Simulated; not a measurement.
## PIr₂: relaxed-ion elastic tensor

Computed with DFT PBEsol, scalar-relativistic, plane waves, PAW. Settings: 420 eV plane-wave cutoff, Γ-centred 14×14×14 mesh, Fermi-Dirac smearing of 0.15 eV. No spin polarisation.

Relaxed structure:
```
CELL_PARAMETERS angstrom
0.00000 2.76691 2.76691
2.76691 0.00000 2.76691
2.76691 2.76691 0.00000
ATOMIC_POSITIONS crystal
P 0.00000 0.00000 0.00000
Ir 0.25000 0.25000 0.25000
Ir 0.75000 0.75000 0.75000
```

In a metal, frequencies and elastic constants depend on the k mesh and the smearing, soft modes and shear constants most. Spin–orbit coupling is left out, which can shift energies with elements as heavy as these.

**Question.** Give the relaxed-ion elastic constants (GPa, Voigt order xx yy zz yz xz xy, on the axes of the cell above).

**Answer.**
C11 = 623.6, C12 = 144.2, C13 = 144.2, C22 = 623.6, C23 = 144.2, C33 = 623.6, C44 = 53.2, C55 = 53.2, C66 = 53.2 GPa; the others vanish.

**Question.** Is the crystal stable against homogeneous strain?

**Answer.** Yes: the least eigenvalue of the tensor is 53.2 GPa.

**Question.** And the moduli of a polycrystal (Hill averages)?

**Answer.** B = 304 GPa, G = 103 GPa, E = 277 GPa, ν = 0.35.

Cost: 1 run of about 2.5 core-minutes, on Arm Neoverse V2 (shared hosts).